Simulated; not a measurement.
# RbPH₂O₄: field gradients at two levels of theory

Cell: a computed structure from the Materials Project (it need not be an observed phase).

```cif
data_RbPH2O4
_symmetry_space_group_name_H-M 'P2_1/m'
_symmetry_Int_Tables_number 11
_cell_length_a 4.9017
_cell_length_b 6.2169
_cell_length_c 7.5463
_cell_angle_alpha 90.000
_cell_angle_beta 108.141
_cell_angle_gamma 90.000
loop_
_atom_site_label
_atom_site_type_symbol
_atom_site_symmetry_multiplicity
_atom_site_Wyckoff_symbol
_atom_site_fract_x
_atom_site_fract_y
_atom_site_fract_z
Rb Rb 2 e 0.7908 0.7500 0.7428
H3 H 2 e 0.8213 0.2500 0.6188
H5 H 2 b 0.5000 0.0000 0.0000
P P 2 e 0.2963 0.2500 0.7525
O9 O 2 e 0.0053 0.2500 0.5829
O11 O 2 e 0.5377 0.2500 0.6662
O13 O 4 f 0.2907 0.0448 0.8703
```

One atom of each set is listed.

First run. The numbers come from a DFT calculation (PBE, plane waves and PAW, scalar-relativistic, 420 eV cutoff, Γ-centred 5×4×3 k-points, Fermi–Dirac smearing 0.02 eV).

```tsv
site	V_zz (10²¹ V/m²)	η
Rb	1.04	0.49
H3	2.36	0.11
H5	0.49	0.38
P	2.21	0.95
O9	11.60	0.83
O11	9.50	0.10
O13	9.50	0.61
```

Second run. The same atoms and settings, except that spin–orbit coupling is included (fully relativistic PAW files).

Q: Given the first result, estimate the second.

A: 

```tsv
site	V_zz	η	change of V_zz
Rb	1.04	0.49	0.00
H3	2.36	0.11	0.00
H5	0.49	0.38	0.00
P	2.21	0.95	0.00
O9	11.60	0.83	0.00
O11	9.50	0.10	0.00
O13	9.50	0.61	0.00
```

No V_zz moves by more than 0.01.

Cost: of two timed runs behind this (inputs of 16 atoms), the shorter took 13 s of wall time and the longer 97 s, on one thread of Intel Xeon 6975P-C (Granite Rapids). Launch command: `dft run input.yaml --threads 1 --pin off --max-ram 2560MiB --backend cpu --events-out ev --progress --plain --runs-dir out`. The hosts were shared with other jobs. The program was a development build.
